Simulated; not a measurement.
Epitaxial strain in Rh: moduli and critical thickness

Theory: DFT PBEsol, scalar-relativistic, plane waves, PAW. Settings: 420 eV cutoff, 24×24×12 k-mesh, Gaussian smearing of 0.10 eV, no spin polarisation.

Reference structure (relaxed):

```yaml
crystal:
  lattice:
    - [2.68874, 0.00000, 0.00000]
    - [-1.34437, 2.32851, 0.00000]
    - [0.00000, 0.00000, 4.32902]
  atoms:
    - { symbol: Rh, position: [0.66667, 0.33333, 0.75000] }
    - { symbol: Rh, position: [0.33333, 0.66667, 0.25000] }
```

The a-b plane is strained alike in both directions, as on a substrate, while c and the atoms relax within the symmetry that the strain leaves. Stress is positive in compression; energies are free energies at the smearing used, per atom. In a metal the modulus and the response of c depend on the k mesh and the smearing, and in simple metals such as Al they can be off by tens of per cent.

| strain (%) | c (Å) | σ in plane (GPa) | ΔE (meV/atom) |
| --- | --- | --- | --- |
| -6.0 | 4.5491 | 45.76 | 197.58 |
| -4.0 | 4.4772 | 26.10 | 78.65 |
| -2.0 | 4.4043 | 11.11 | 17.27 |
| +0.0 | 4.3290 | -0.27 | 0.00 |
| +2.0 | 4.2669 | -9.46 | 17.72 |
| +4.0 | 4.1963 | -15.71 | 61.20 |
| +6.0 | 4.1279 | -20.34 | 123.18 |

Q: Get the biaxial modulus twice, from the stresses and from the energies of the innermost pair.

A: From stress: M = −Δσ/Δε = (11.11 − (-9.46)) / 0.040 = 514 GPa. Two in-plane directions each store σε/2, so the energy density is Mε²: M = (mean ΔE)/(V ε²) = 17.50 meV / (13.551 Å³ × 0.020²) × 0.16022 GPa Å³/meV = 517 GPa. The two agree.

Q: How well does Mε², with M from the stresses, predict the outermost points?

A: 156.6 meV predicted against 197.6 computed at -6.0 %; 156.6 meV predicted against 123.2 computed at +6.0 %. Compression costs more than stretching, the usual sign of bonds that stiffen as they shorten.

Q: How does c respond, and up to what thickness can a film with 1 % or 2 % misfit stay coherent on a thick substrate?

A: c answers with ε_c = −0.79 ε. In an isotropic solid that ratio is 2ν/(1 − ν), so ν = r/(2 + r) = 0.28. A film of thickness h stores Mε²h per area, 51.4 mJ/m² per nm at 1 %. The Matthews–Blakeslee balance for pure edge misfit dislocations, h = b/(8πf(1 + ν)) × (ln(h/b) + 1), with b taken as the in-plane vector a = 2.69 Å, solved by iteration, gives 2.8 nm at f = 1 % and 0.9 nm at 2 %. This is an isotropic estimate in which the moduli cancel; the real Burgers vector, glide system, anisotropy and slow kinetics can shift it by a factor of a few, mostly upward.

This form isn't the element's structure at ambient conditions.

Wall times with 2 atoms in the input, where recorded: PBEsol single point, 3.3 s on one thread of AMD EPYC 9B45 (Zen 5); PBEsol cell relaxation (6 runs), 41 to 69 s each on one thread of Arm Neoverse V2. Launch command: `dft run input.yaml --threads 1 --pin off --max-ram 2560MiB --backend cpu --events-out ev --progress --plain --runs-dir out`. The times give a sense of scale, and aren't a controlled comparison. The hosts were shared, so the times are rough. The program was a development build.
